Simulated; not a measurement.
# VN (Fm-3m): zero-pressure volume and bulk modulus with r²SCAN + D3(BJ)-ATM, part 2 of 2

Aim: take the cell of VN (Fm-3m) to zero pressure with r²SCAN + D3(BJ)-ATM, then fit an equation of state.

DFT r²SCAN + D3(BJ)-ATM, scalar-relativistic, plane waves, PAW. The steps go on from the part before.

### 5 Volume × 0.98 of the new zero

input.yaml reads:

```yaml
crystal:
  lattice:
    - [0.0, 2.0315079127, 2.0315079127]
    - [2.0315079127, 0.0, 2.0315079127]
    - [2.0315079127, 2.0315079127, 0.0]
  atoms:
    - { symbol: V, position: [0.0, 0.0, 0.0], spin: 0.14 }
    - { symbol: "N", position: [0.5, 0.5, 0.5] }
basis:
  ecutwfc: 500
  ecutrho_ratio: 4
kpoints:
  mp_grid: { grid: [10, 10, 10] }
hamiltonian:
  xc: r2scan
  dispersion: d3bjatm
scf:
  occupations: { method: gaussian, width: 0.05 }
output:
  forces: true
  stress: true
  eigenvalues: true
  populations: true
magnetization:
  spin_polarized: true
```

On the command line:

```
dft run input.yaml --threads 4 --pin off --max-ram 8192MiB --backend cpu --events-out ev --progress --plain --runs-dir out
```

The log of the run, cut to the lines that bear on the results:

```text
Warning: RAYON_NUM_THREADS=4 ignored (pool sized by the plan → 4); use --threads N
[...]
Pseudopotentials: kind: paw
Pseudopotential: V, paw, valence charge 13, recommended cutoff 500 eV (meta_gga), V.paw
Pseudopotential: N, paw, valence charge 5, recommended cutoff 500 eV (meta_gga), N.paw
Functional definition: r2SCAN
[...]
Crystal: 2 atoms, lattice volume = 16.768 Å³
Basis set: ecut = 500 eV, 411 PW (Γ), exchange–correlation on 96×96×96 points (64 copies of the dense FFT grid, shifted against one another)
Bands: 14, of which v1, the nominal top of the filled ones, is band 9 counted from 1 (8 counted from 0)
Symmetry: 48 space group operations
Space group: Fm-3m (ITA 225), of the structure as read, at distance tolerance 2.6e-5 Å
Magnetic group: BNS 225.116 (UNI 1618), of the structure as read, at distance tolerance 2.6e-5 Å
k-points: 47 of 1000
[...]
Starting moments: Σ|m| = 0.14 μB on 1 of 2 sites
[...]
Per-site moments (μB) at R_I (Å): [(0.1186903364612333, 0.8379970139887499), (-0.0010252909284412257, 0.8379970139887499)]
Free energy (F): -3304.521419 eV
[...]
E sigma→0 (E₀):  -3304.520602 eV
Entropy (-TS):   -0.001634 eV (-0.817 meV/atom)
Fermi energy:    19.504471 eV
[...]
--- Forces (eV/Å), atoms counted from 1 ---
  atom   1  V     -0.00000000     0.00000000     0.00000000
  atom   2  N      0.00000000    -0.00000000     0.00000000
[...]
--- Stress (GPa, compression-positive) ---
        7.273690      -0.000000       0.000000
       -0.000000       7.273690       0.000000
        0.000000      -0.000000       7.273690
  P = ⅓ Tr σ = 7.2737 GPa (72.737 kbar)
--- Band table (eV; the first three rows and the last of 94) ---
  k-point 0 ↑: bands = ["-48.7423", "-21.2089", "-21.2089", "-21.2089", "0.0525", "16.9211", "16.9211", "16.9211", "17.6990", "17.6990", "17.6990", "19.0295", "19.0295", "26.4992"]
[...]
--- Löwdin populations: 2 sites ---
  site symbol       q [e]    m [muB]
     0      V     12.0890     0.1482
     1      N      5.8362    -0.0038
  spilling = 0.004158 (of n_electrons = 18.000000)
```

It took 7.3 s on 4 threads of Arm Neoverse V1, shared host; peak memory 0.4 GiB.

In short: volume 8.384 Å³/atom, pressure 7.27 GPa, metallic, spin moments in the atoms' spheres V 0.12 μB.

### 6 Volume × 1.02 of the new zero

Changes to input.yaml since step 5:

```diff
@@ -2,5 +2,5 @@
   lattice:
-    - [0.0, 2.0315079127, 2.0315079127]
-    - [2.0315079127, 0.0, 2.0315079127]
-    - [2.0315079127, 2.0315079127, 0.0]
+    - [0.0, 2.0587797295, 2.0587797295]
+    - [2.0587797295, 0.0, 2.0587797295]
+    - [2.0587797295, 2.0587797295, 0.0]
   atoms:
```

On the command line:

```
dft run input.yaml --threads 4 --pin off --max-ram 8192MiB --backend cpu --events-out ev --progress --plain --runs-dir out
```

The log of the run, cut to the lines that bear on the results:

```text
Warning: RAYON_NUM_THREADS=4 ignored (pool sized by the plan → 4); use --threads N
[...]
[... 4 set-up lines as earlier in the session ...]
[...]
Crystal: 2 atoms, lattice volume = 17.453 Å³
Basis set: ecut = 500 eV, 459 PW (Γ), exchange–correlation on 96×96×96 points (64 copies of the dense FFT grid, shifted against one another)
Bands: 14, of which v1, the nominal top of the filled ones, is band 9 counted from 1 (8 counted from 0)
[... 2 set-up lines as earlier in the session ...]
Magnetic group: BNS 225.116 (UNI 1618), of the structure as read, at distance tolerance 2.6e-5 Å
k-points: 47 of 1000
[...]
Starting moments: Σ|m| = 0.14 μB on 1 of 2 sites
[...]
Per-site moments (μB) at R_I (Å): [(0.12983895559668565, 0.8492466384187499), (-0.00274796039502043, 0.8492466384187499)]
Free energy (F): -3304.522091 eV
[...]
E sigma→0 (E₀):  -3304.521330 eV
Entropy (-TS):   -0.001521 eV (-0.760 meV/atom)
Fermi energy:    18.603987 eV
[...]
--- Forces (eV/Å), atoms counted from 1 ---
  atom   1  V     -0.00000000     0.00000000     0.00000000
  atom   2  N      0.00000000    -0.00000000    -0.00000000
[...]
--- Stress (GPa, compression-positive) ---
       -6.471883      -0.000000       0.000000
       -0.000000      -6.471883      -0.000000
       -0.000000       0.000000      -6.471883
  P = ⅓ Tr σ = -6.4719 GPa (-64.719 kbar)
--- Band table (eV; the first three rows and the last of 94) ---
  k-point 0 ↑: bands = ["-49.6368", "-22.1264", "-22.1264", "-22.1264", "-0.5062", "16.1285", "16.1285", "16.1285", "16.9007", "16.9007", "16.9007", "18.1667", "18.1667", "25.1304"]
[...]
--- Löwdin populations: 2 sites ---
  site symbol       q [e]    m [muB]
     0      V     12.0694     0.1608
     1      N      5.8554    -0.0060
  spilling = 0.004182 (of n_electrons = 18.000000)
```

Wall time 5.8 s (4 threads of Arm Neoverse V1, shared host); peak memory 0.4 GiB.

Result: volume 8.726 Å³/atom, pressure -6.47 GPa, metallic, spin moments in the atoms' spheres V 0.13 μB.

### 7 Volume × 0.96 of the new zero

input.yaml reads:

```yaml
crystal:
  lattice:
    - [0.0, 2.0175930382, 2.0175930382]
    - [2.0175930382, 0.0, 2.0175930382]
    - [2.0175930382, 2.0175930382, 0.0]
  atoms:
    - { symbol: V, position: [0.0, 0.0, 0.0], spin: 0.13 }
    - { symbol: "N", position: [0.5, 0.5, 0.5] }
basis:
  ecutwfc: 500
  ecutrho_ratio: 4
kpoints:
  mp_grid: { grid: [10, 10, 10] }
hamiltonian:
  xc: r2scan
  dispersion: d3bjatm
scf:
  occupations: { method: gaussian, width: 0.05 }
output:
  forces: true
  stress: true
  eigenvalues: true
  populations: true
magnetization:
  spin_polarized: true
```

On the command line:

```
dft run input.yaml --threads 4 --pin off --max-ram 8192MiB --backend cpu --events-out ev --progress --plain --runs-dir out
```

The log of the run, cut to the lines that bear on the results:

```text
Warning: RAYON_NUM_THREADS=4 ignored (pool sized by the plan → 4); use --threads N
[...]
[... 4 set-up lines as earlier in the session ...]
[...]
Crystal: 2 atoms, lattice volume = 16.426 Å³
Basis set: ecut = 500 eV, 411 PW (Γ), exchange–correlation on 96×96×96 points (64 copies of the dense FFT grid, shifted against one another)
Bands: 14, of which v1, the nominal top of the filled ones, is band 9 counted from 1 (8 counted from 0)
[... 2 set-up lines as earlier in the session ...]
Magnetic group: BNS 225.116 (UNI 1618), of the structure as read, at distance tolerance 2.5e-5 Å
k-points: 47 of 1000
[...]
Starting moments: Σ|m| = 0.13 μB on 1 of 2 sites
[...]
Per-site moments (μB) at R_I (Å): [(0.1096753186266995, 0.8322571282575), (-0.0002907832635747441, 0.8322571282575)]
Free energy (F): -3304.497457 eV
[...]
E sigma→0 (E₀):  -3304.496576 eV
Entropy (-TS):   -0.001762 eV (-0.881 meV/atom)
Fermi energy:    19.979978 eV
[...]
--- Forces (eV/Å), atoms counted from 1 ---
  atom   1  V     -0.00000000     0.00000000     0.00000000
  atom   2  N      0.00000000     0.00000000    -0.00000000
[...]
--- Stress (GPa, compression-positive) ---
       15.309272      -0.000000      -0.000000
       -0.000000      15.309272       0.000000
        0.000000       0.000000      15.309272
  P = ⅓ Tr σ = 15.3093 GPa (153.093 kbar)
--- Band table (eV; the first three rows and the last of 94) ---
  k-point 0 ↑: bands = ["-48.2692", "-20.7222", "-20.7222", "-20.7222", "0.3515", "17.3409", "17.3409", "17.3409", "18.1220", "18.1220", "18.1220", "19.4856", "19.4856", "27.2251"]
[...]
--- Löwdin populations: 2 sites ---
  site symbol       q [e]    m [muB]
     0      V     12.0995     0.1375
     1      N      5.8258    -0.0027
  spilling = 0.004150 (of n_electrons = 18.000000)
```

Wall time 3.7 s (4 threads of Arm Neoverse V1, shared host); peak memory 0.37 GiB.

This gives: volume 8.213 Å³/atom, pressure 15.31 GPa, no gap, spin moments in the atoms' spheres V 0.11 μB.

### 8 Volume × 1.04 of the new zero

input.yaml reads:

```yaml
crystal:
  lattice:
    - [0.0, 2.0721488037, 2.0721488037]
    - [2.0721488037, 0.0, 2.0721488037]
    - [2.0721488037, 2.0721488037, 0.0]
  atoms:
    - { symbol: V, position: [0.0, 0.0, 0.0], spin: 0.14 }
    - { symbol: "N", position: [0.5, 0.5, 0.5] }
basis:
  ecutwfc: 500
  ecutrho_ratio: 4
kpoints:
  mp_grid: { grid: [10, 10, 10] }
hamiltonian:
  xc: r2scan
  dispersion: d3bjatm
scf:
  occupations: { method: gaussian, width: 0.05 }
output:
  forces: true
  stress: true
  eigenvalues: true
  populations: true
magnetization:
  spin_polarized: true
```

On the command line:

```
dft run input.yaml --threads 4 --pin off --max-ram 8192MiB --backend cpu --events-out ev --progress --plain --runs-dir out
```

The log of the run, cut to the lines that bear on the results:

```text
Warning: RAYON_NUM_THREADS=4 ignored (pool sized by the plan → 4); use --threads N
[...]
[... 4 set-up lines as earlier in the session ...]
[...]
Crystal: 2 atoms, lattice volume = 17.795 Å³
Basis set: ecut = 500 eV, 459 PW (Γ), exchange–correlation on 96×96×96 points (64 copies of the dense FFT grid, shifted against one another)
Bands: 14, of which v1, the nominal top of the filled ones, is band 9 counted from 1 (8 counted from 0)
[... 2 set-up lines as earlier in the session ...]
Magnetic group: BNS 225.116 (UNI 1618), of the structure as read, at distance tolerance 2.6e-5 Å
k-points: 47 of 1000
[...]
Starting moments: Σ|m| = 0.14 μB on 1 of 2 sites
[...]
Per-site moments (μB) at R_I (Å): [(0.8745911743120057, 0.85476138152625), (-0.019949657731764218, 0.85476138152625)]
Free energy (F): -3304.508400 eV
[...]
E sigma→0 (E₀):  -3304.507482 eV
Entropy (-TS):   -0.001835 eV (-0.918 meV/atom)
Fermi energy:    18.084468 eV
[...]
--- Forces (eV/Å), atoms counted from 1 ---
  atom   1  V     -0.00000000     0.00000000    -0.00000000
  atom   2  N      0.00000000    -0.00000000    -0.00000000
[...]
--- Stress (GPa, compression-positive) ---
       -6.029871      -0.000000       0.000000
       -0.000000      -6.029871       0.000000
       -0.000000       0.000000      -6.029871
  P = ⅓ Tr σ = -6.0299 GPa (-60.299 kbar)
--- Band table (eV; the first three rows and the last of 94) ---
  k-point 0 ↑: bands = ["-50.4273", "-22.9460", "-22.9460", "-22.9460", "-0.7674", "15.7766", "15.7766", "15.7766", "16.0174", "16.0174", "16.0174", "17.5947", "17.5947", "24.3402"]
[...]
--- Löwdin populations: 2 sites ---
  site symbol       q [e]    m [muB]
     0      V     12.0470     1.0958
     1      N      5.8779    -0.0424
  spilling = 0.004175 (of n_electrons = 18.000000)
```

Run time: 12 s. Hardware: 4 threads of Arm Neoverse V1, shared host; peak memory 0.41 GiB.

In short: volume 8.897 Å³/atom, pressure -6.03 GPa, metallic, spin moments in the atoms' spheres V 0.87 μB.

### 9 Energy and pressure against volume

Energies have the smearing extrapolated to zero and count from the lowest point.

| volume (Å³/atom) | energy (meV/atom) | pressure (GPa) |
| --- | --- | --- |
| 8.213 | 15.87 | 15.31 |
| 8.384 | 3.85 | 7.27 |
| 8.555 | 0.00 | 0.04 |
| 8.726 | 3.49 | -6.47 |
| 8.897 | 10.41 | -6.03 |

volume (Å³/atom), energy (meV/atom) and a bar:
```
     8.21       15.9 ##############################
     8.38        3.9 #######
     8.56        0.0 
     8.73        3.5 #######
     8.90       10.4 ####################
```

### 10 Results

What follows sums up all 2 parts.

| quantity | value |
| --- | --- |
| volume nearest zero pressure | 8.555 Å³/atom at 0.04 GPa |
| gap on the mesh there | none (metal) |
| fit | no modulus quoted |
| time in all | 47 s |

In words: The points don't follow one smooth curve, or give an unlikely pressure derivative, as when the electronic state or the structure changes between volumes; no modulus is quoted.
